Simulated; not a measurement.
MgF$_{2}$ (P4_2/mnm)

Method: DFT PBE, scalar-relativistic, plane waves, PAW.

Plane waves to 420 eV, a k mesh through Γ of 6×6×8 on the computed 6-atom cell and Gaussian smearing (0.02 eV); no spin polarisation.

The structure is relaxed at this level of theory with its symmetry kept.

Symmetry: P4_2/mnm, No. 136, tetragonal system. Conventional cell: a = 4.698 Å, b = 4.698 Å, c = 3.093 Å, α = 90.00°, β = 90.00°, γ = 90.00°. Around Mg (site symmetry mmm) lie 6 F at 2.02 Å. Around F (site symmetry m2m) lie 3 Mg at 2.02 Å.

| Quantity | Value |
| --- | --- |
| Volume per atom | 11.38 Å³ |
| Formation energy from the elements' standard states (uncorrected) | -3.522 eV/atom |
| Kohn–Sham band gap | 6.84 eV |
| Löwdin character of the top 1 eV of the valence band | F 2p 99 % |
| Löwdin character of the lowest 1 eV of the conduction band | Mg 3s 75 %, F 2s 20 % |
| Bader charges (e) | Mg (2 in the cell) 1.78, F (4 in the cell) -0.89 |

Time and hardware: 3 timed runs behind this (inputs of 2 to 6 atoms) took 3.8 to 31 s of wall time each, on one thread of Intel Xeon 6975P-C (Granite Rapids), where recorded. Of these: PBE single point, 31 s. Some hosts were shared, so the times are rough. The program was a development build.
